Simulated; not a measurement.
Mg3Sb2:

```
Sb Mg
1.0
     4.58200    0.00000    0.00000
    -2.29100    3.96813    0.00000
     0.00000    0.00000    7.24400
Sb Mg
2 3
Cartesian
  2.2910 1.3227 5.5417
  0.0000 2.6454 1.7023
  0.0000 0.0000 0.0000
  2.2910 1.3227 2.6803
  0.0000 2.6454 4.5637
```

- Program: an electronic-structure code
- Task: relaxation of cell and atoms
- Functional: PBEsol
- Potentials or basis: built-in PAW
- Cutoff: 420 eV (not typed: the program's choice for these potentials)
- k mesh: 7 × 7 × 4
- Occupations: fermi-dirac, width 0.05 eV
- Spin: no spin polarisation

At the start: volume 26.34 Å³/atom.

Problem. How do energy, volume and symmetry change on relaxing?

Solution. It ends after 5 steps and the volume is 25.78 Å³/atom (-2.1 %); space group P-3m1 (No. 164, to 0.05 Å).

The path:
```
step  energy change (eV)  largest force (eV/Å)  volume (Å³)
   1              0.0000                0.4507       131.71
   2             -0.0226                0.3425       128.46
   3             -0.0429                0.0202       129.24
   4             -0.0432                0.0020       128.88
   5             -0.0429                0.0020       128.88
```

Final structure:
```cif
data_structure
_symmetry_space_group_name_H-M 'P 1'
_symmetry_Int_Tables_number 1
_cell_length_a 4.5541
_cell_length_b 4.5541
_cell_length_c 7.1756
_cell_angle_alpha 90.000
_cell_angle_beta 90.000
_cell_angle_gamma 120.000
_cell_volume 128.88
loop_
_atom_site_label
_atom_site_type_symbol
_atom_site_fract_x
_atom_site_fract_y
_atom_site_fract_z
_atom_site_occupancy
Sb1 Sb 0.66667 0.33333 0.77589 1
Sb2 Sb 0.33333 0.66667 0.22411 1
Mg1 Mg 0.00000 0.00000 0.00000 1
Mg2 Mg 0.66667 0.33333 0.36725 1
Mg3 Mg 0.33333 0.66667 0.63275 1
```

Caveat: the plane-wave basis is chosen anew once the cell has moved, so the energies of steps on either side of that aren't comparable; the PAW data sets come from PBE, with cores solved anew for the run's functional, which leaves a small shift of forces and pressure.

The PBEsol cell relaxation behind this (5 atoms in its input) took 34 s of wall time on 2 threads of Intel Xeon at 2.5 GHz (Skylake/Cascade Lake), with a peak memory of 0.48 GiB. Launch command: `dft run input.yaml --threads 2 --pin off --max-ram 5632MiB --backend cpu --events-out ev --progress --plain --runs-dir out`. The host was shared, so the time is rough. The program was a development build.
